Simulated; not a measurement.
## What moves the field gradients of VOF₃?

Cell of run 1: a Materials Project structure (computed, not necessarily an observed phase), taken as it stands.

Space group P4_1 (No. 76); a = 5.8308, c = 8.1759 Å.

```csv
site,Wyckoff,site symmetry,x,y,z
V,4a,1,0.0011,0.2740,0.0204
O,4a,1,0.0222,0.7692,0.7238
F9,4a,1,0.0157,0.2194,0.7690
F10,4a,1,0.2244,0.5342,0.4801
F11,4a,1,0.2255,0.4729,0.0090
```

One atom of each set is listed.

All runs are DFT with the program (plane waves and PAW, scalar-relativistic unless spin–orbit coupling is named, Γ-centred meshes, Fermi–Dirac smearing where given) in this cell.

Run 1: PBE, atoms as given; 420 eV, 4×4×3 k-points, smearing 0.02 eV.
Run 2: r2SCAN, atoms as given; 500 eV, 4×4×3 k-points, smearing 0.02 eV.
Run 3: PBEsol, atoms as given; 420 eV, 4×4×3 k-points, smearing 0.02 eV.

```tsv
run	O V_zz (η)	F10 V_zz (η)	F11 V_zz (η)
1	-1.30 (0.85)	7.85 (0.47)	6.12 (0.27)
2	?	?	?
3	-1.43 (0.82)	7.64 (0.48)	5.92 (0.27)
```

V_zz in 10²¹ V/m²; 3 of the 5 sets of like atoms are followed.

Problem. Estimate the row of run 2.

Solution. O: -1.12 (0.67); F10: 8.52 (0.43); F11: 6.75 (0.23). It lies nearest to run 1, from whose tensors on these sites it differs by 0.68 at most (largest principal value of the difference, on F10).

In runs 1, 2, 3 the atoms aren't at the calculated equilibrium (largest force 1.0, 1.4, 1.3 eV/Å). The cell isn't the equilibrium one in runs 2, 3 (calculated pressure -8, -7 GPa), and the entry's cell may itself be off.

Timing: 3 timed runs behind this (inputs of 20 atoms) took 56 s to 1.9 min of wall time each, on one thread of Arm Neoverse V1. Launch command: `dft run input.yaml --threads 1 --pin off --max-ram 2560MiB --backend cpu --events-out ev --progress --plain --runs-dir out`. The hosts were shared with other jobs. The program was a development build.
